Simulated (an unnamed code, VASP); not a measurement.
# Cross-check of Ti16O31 (V_O hop (2.5 A)) between VASP and the unnamed code, part 3 of 3

Aim: how closely do two programs agree when they are given the same cell, functional and k mesh? The structure shown is the start of the unnamed-code relaxation below; VASP solves that cell, so the two are compared at the walk's first step.

VASP 6.6.1 and the unnamed code.

So far. Step 6 (VASP: single point, PBEsol, start cell, pair 2): The run ends at a pressure of -5.75 GPa, with forces up to 5.5 eV/Å.

## Step 9: VASP: single point, PBEsol, start cell, pair 3

Level of this step: PBEsol, no spin polarisation; plane waves and PAW (Ti_sv, O) (VASP).

The same cell, functional and mesh now go to VASP, with its own data sets.

Contents of INCAR:

```
SYSTEM = Ti24O47
PREC = Accurate
ENCUT = 520
EDIFF = 1E-06
NELM = 120
ISMEAR = 0
SIGMA = 0.01
LREAL = Auto
ALGO = Normal
GGA = PS
NELECT = 568
NBANDS = 336
LASPH = .TRUE.
LORBIT = 11
LWAVE = .FALSE.
LCHARG = .FALSE.
ISIF = 2
ISYM = 0
GGA_COMPAT = .FALSE.
EFERMI = MIDGAP
NCORE = 2
```

Contents of POSCAR:

```
Ti24O47
1.0
    7.5375864195      3.7687932097      0.0000000000
   -7.5375864195      7.5375864195      0.0000000000
    0.0000000000      0.0000000000      9.5583074700
Ti O
24 47
Direct
    0.9998226665      0.9997173277      0.9966902090
    0.0122154044      0.2439872081      0.5043292461
    0.3374268444      0.0826597488      0.5022459274
    0.3296174480      0.3290488310      0.9978880152
    0.6662255511      0.1658481372      0.0000314909
    0.6659526963      0.4163389745      0.5008427501
    0.1714690346      0.1639935648      0.2449610464
    0.1691392880      0.4174004549      0.7520513462
    0.5009469154      0.9998497751      0.2475542880
    0.4991158253      0.2504731039      0.7508386838
    0.8330650755      0.0833173864      0.7505954399
    0.8328086716      0.3338006616      0.2493243712
    0.0006489257      0.4995898055      0.0003111430
    0.9871501750      0.7559035501      0.5056040533
    0.3328877256      0.5840979798      0.4999667582
    0.3344018266      0.8323162505      0.9996459624
    0.6701045117      0.6703027183      0.9966457451
    0.6651369622      0.9186996935      0.5012334051
    0.1554915948      0.6712488656      0.2486625386
    0.1681068620      0.9174146226      0.7511257639
    0.4999455339      0.5002989627      0.2509853347
    0.5004519736      0.7495866297      0.7513533146
    0.8331101828      0.5842242802      0.7524479645
    0.8286242199      0.8367144754      0.2442968075
    0.1700329427      0.1636839608      0.4549349363
    0.1653594750      0.4146904804      0.9575237069
    0.5016383835      0.0003191561      0.4581880227
    0.4999334168      0.2491662754      0.9582560541
    0.8336069820      0.0850006396      0.9581995587
    0.8336748198      0.3342352392      0.4578591988
    0.0008420025      0.0004795523      0.2053731799
    0.0017778458      0.2489390585      0.7063757910
    0.3342200708      0.0823865402      0.7066106652
    0.3330027050      0.3334066804      0.2084244524
    0.6641835182      0.1716477390      0.2091570088
    0.6695400516      0.4153608099      0.7121494073
    0.1680201853      0.1635405020      0.0391700101
    0.1794732767      0.4134042597      0.5436145485
    0.4994390057      0.0004698675      0.0444383068
    0.4995960852      0.2503194739      0.5416973681
    0.8334773207      0.0835667146      0.5419111089
    0.8326691929      0.3342149409      0.0461906045
    0.0010553334      0.0005388551      0.7923281422
    0.9998835171      0.2483633216      0.2894522915
    0.3318513196      0.0808728373      0.2921743215
    0.3333798372      0.3324394831      0.7921131459
    0.6664980522      0.1667057061      0.7936834030
    0.4993401235      0.4993211519      0.4578313696
    0.1542256723      0.6656868730      0.4601996759
    0.1674023925      0.9147489151      0.9574813353
    0.4990490489      0.7504819207      0.9567060935
    0.8354140149      0.5838872138      0.9581990356
    0.8321784080      0.8354362148      0.4543430951
    0.0010301264      0.4997068633      0.2116791081
    0.9985792092      0.7508072680      0.7068765073
    0.3302084418      0.5849220720      0.7110754724
    0.3364303274      0.8281923840      0.2091716558
    0.6673273185      0.6674956748      0.2069394614
    0.6669446142      0.9173426720      0.7071328288
    0.1677958871      0.6664223427      0.0459874305
    0.1667310016      0.9161840341      0.5417018668
    0.5003066574      0.4992812629      0.0374358118
    0.5017951976      0.7461386648      0.5440113761
    0.8330956777      0.5834518401      0.5435773034
    0.8333294396      0.8360711660      0.0391530615
    0.9992353874      0.4996349570      0.7931623903
    0.9991518947      0.7521161308      0.2890354813
    0.3325720631      0.5836440767      0.2931832868
    0.3327707121      0.8337594623      0.7922838875
    0.6677524767      0.6671824003      0.7917684196
    0.6669290478      0.9190681138      0.2921660565
```

Contents of KPOINTS:

```
Points of the shifted mesh
1
Reciprocal
 0.2500000000  0.2500000000  0.2500000000 1
```

Potentials, in the order of the species: Ti_sv and O (PBE family, release 64).

Launch:

```sh
$ mpirun -np 8 vasp_std
```

Numbers of over 12 decimals in the logs are rounded to 6 here.

Log:

```text
[banner, memory and clock lines left out]
running    8 mpi-ranks, on    1 nodes
[...]
[... a notice as in an earlier step ...]

 LDA part: xc-table for (Slater+PW92), standard interpolation
 POSCAR, INCAR and KPOINTS ok, starting setup
[...]
entering main loop
       N       E                     dE             d eps       ncg     rms          rms(c)
DAV:   1     0.978792327120E+04    0.97879E+04   -0.27461E+05   672   0.199E+03
DAV:   2     0.149905781173E+04   -0.82889E+04   -0.79561E+04   672   0.636E+02
DAV:   3    -0.639994404570E+03   -0.21391E+04   -0.20719E+04   808   0.278E+02
DAV:   4    -0.851314373381E+03   -0.21132E+03   -0.21060E+03   936   0.964E+01
DAV:   5    -0.868216495781E+03   -0.16902E+02   -0.16893E+02  1064   0.213E+01BRMIX: very serious problems
 the old and the new charge density differ
 old charge density:   570.00000 new  568.00000
    0.111E+02
DAV:   6    -0.678065611497E+03    0.19015E+03   -0.13025E+03   944   0.105E+02    0.446E+01
DAV:   7    -0.675606677056E+03    0.24589E+01   -0.21564E+02   968   0.331E+01    0.268E+01
DAV:   8    -0.674089137434E+03    0.15175E+01   -0.35869E+01   992   0.174E+01    0.133E+01
DAV:   9    -0.673228962875E+03    0.86017E+00   -0.16033E+01   976   0.104E+01    0.611E+00
[...]
DAV:  18    -0.673082000972E+03   -0.31412E-05   -0.40321E-05   984   0.170E-02    0.112E-02
DAV:  19    -0.673082003881E+03   -0.29087E-05   -0.15132E-05   888   0.105E-02    0.724E-03
DAV:  20    -0.673082003382E+03    0.49866E-06   -0.20600E-06   512   0.578E-03
   1 F= -.67308200E+03 E0= -.67308200E+03  d E =0.000000E+00
```

OUTCAR, selected parts (step 9):

```text
 POSITION                                       TOTAL-FORCE (eV/Angst)
 -----------------------------------------------------------------------------------
      0.00079     11.30358      9.52667         0.275492      0.049076     -0.023132
     -1.74700      1.88511      4.82053        -0.617271      0.178184     -0.494146
      1.92033      1.89475      4.80062         0.233769     -1.044182     -0.007453
      0.00429      3.72249      9.53812        -0.074956      0.720425     -0.195475
      3.77164      3.76096      0.00030         0.111878     -0.151121     -0.559098
      1.88148      5.64803      4.78721         0.835146      0.393785      5.002694
      0.05635      1.88235      2.34141        -0.155788     -0.727885      0.283522
     -1.87129      3.78364      7.18834        -0.469187      0.201067     -0.392318
     -3.76052      9.42442      2.36620        -0.169875     -0.977675      0.133488
      1.87417      3.76903      7.17675         0.345344     -0.503261      0.337587
      5.65129      3.76766      7.17442        -0.106192     -0.127497     -0.069872
      3.76132      5.65474      2.38312         5.157487      0.258281      0.123337
     -3.76081      3.76815      0.00297         0.137611      0.503486     -0.434772
      1.74304      9.41805      4.83272         1.874554      0.605138     -0.459744
[...]
-----------------------------------------------------------------------------------
    total drift:                                0.003443     -0.035305     -0.028654

  FREE ENERGIE OF THE ION-ELECTRON SYSTEM (eV)
  ---------------------------------------------------
  free  energy   TOTEN  =      -673.0820033819 eV

  energy  without entropy=     -673.0820033819  energy(sigma->0) =     -673.08200338

[... 1 further part left out ...]
```

The run ends at a pressure of -3.77 GPa, with forces up to 5.4 eV/Å.

## Step 10: Differences

Forces on 8 of the 71 atoms, those with the largest forces and the largest differences (eV/Å; atoms numbered as in POSCAR):

```tsv
atom	unnamed code x, y, z	VASP x, y, z
Ti2	-0.560, 0.171, -0.478	-0.617, 0.178, -0.494
Ti6	0.830, 0.392, 5.053	0.835, 0.394, 5.003
Ti12	5.203, 0.253, 0.082	5.157, 0.258, 0.123
Ti14	1.827, 0.614, -0.436	1.875, 0.605, -0.460
Ti15	-2.025, -0.048, 0.043	-2.031, -0.060, 0.043
Ti21	-5.367, 0.035, -1.208	-5.311, 0.040, -1.211
O30	-2.316, 0.019, -1.391	-2.281, 0.019, -1.364
O48	2.662, 0.095, -1.669	2.652, 0.095, -1.644
```

The forces differ by 15 meV/Å r.m.s., which is 1.9 % of the r.m.s. force of 0.822 eV/Å (both taken over all components). The cell carries a charge of +2 e against a uniform background, so its pressure also hangs on how the neutralising background is counted, and in a defect's cell a gap may be the spacing between its levels.

## Step 11: Outcome

| Property | Result |
| --- | --- |
| r.m.s. force difference (single point, PBEsol, start cell, pair 1) | 1.9 % of the r.m.s. force |
| r.m.s. force difference (single point, PBEsol, start cell, pair 2) | 1.6 % of the r.m.s. force |
| r.m.s. force difference (single point, PBEsol, start cell, pair 3) | 1.9 % of the r.m.s. force |

**Reading.** The r.m.s. force difference is 1.9 % of the r.m.s. force (single point, PBEsol, start cell, pair 1), within the 3 % picked in this series as the mark of a large difference. 6 further pairs of this series are not shown here. Such differences can come from data sets, numerical settings and the points named under the comparisons, not from the functional's error against experiment.

[Lines on the potential files, build, host, timing and source positions are cut from VASP's logs without a mark.]

[Logs are printed without paths, hosts, clocks, repeated set-up lines and the standing remarks that a program may print on its own settings, such as how far it seeks lower states.]

[Hosts, paths, dates, database ids (printed as entryN), source tags and the programs' standing remarks are cut or masked in the printed files.]

[VASP runs that did not converge can be left out without a line of their own.]
